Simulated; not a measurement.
# Ga2AsP: how the plane-wave cutoff moves the results

The calculation used DFT r2SCAN, scalar-relativistic, plane waves, PAW.

```
CELL_PARAMETERS angstrom
1.98293 1.27748 6.49972
-1.89718 1.27877 6.47323
0.04399 -2.15098 6.41483
ATOMIC_POSITIONS crystal
Ga 0.99846 0.95261 0.02427
Ga 0.51049 0.54916 0.43803
P 0.61810 0.63091 0.63334
As 0.11737 0.12875 0.12552
```

| Property | Result |
| --- | --- |
| Γ-centred k-mesh | 8×8×8 |
| occupation rule | Gaussian smearing, 0.02 eV |
| spin treatment | unpolarised |
| valence charge of the PAW sets | Ga 13, P 5, As 15 |

The atoms stay fixed while the plane-wave cutoff is varied. ΔE is the energy extrapolated to zero smearing, less that of the reference run (500 eV). The cell was strained and its atoms displaced at random, so that forces don't vanish. Pressure is positive in compression and holds a correction for the finite cutoff (Pulay stress).

Times are rough; the reference took 3.5 min on 1 thread of Intel(R) Xeon(R) Processor @ 2.50GHz (Skylake/Cascade Lake) (shared host), peak memory 0.96 GiB.

```tsv
cutoff (eV)	ΔE (meV/atom)	P (GPa)	largest change of a force component (eV/Å)	gap on mesh (eV)	plane waves at Γ	wall time (s)
200	5654	3.01	0.231	0.839	559	68
250	872	2.70	0.107	0.795	753	82
300	83.2	2.02	0.016	0.792	1037	100
350	7.72	1.98	0.003	0.786	1267	110
500	0.00	1.95	0.000	0.786	2185	210
```

1 further run of this set didn't finish or converge.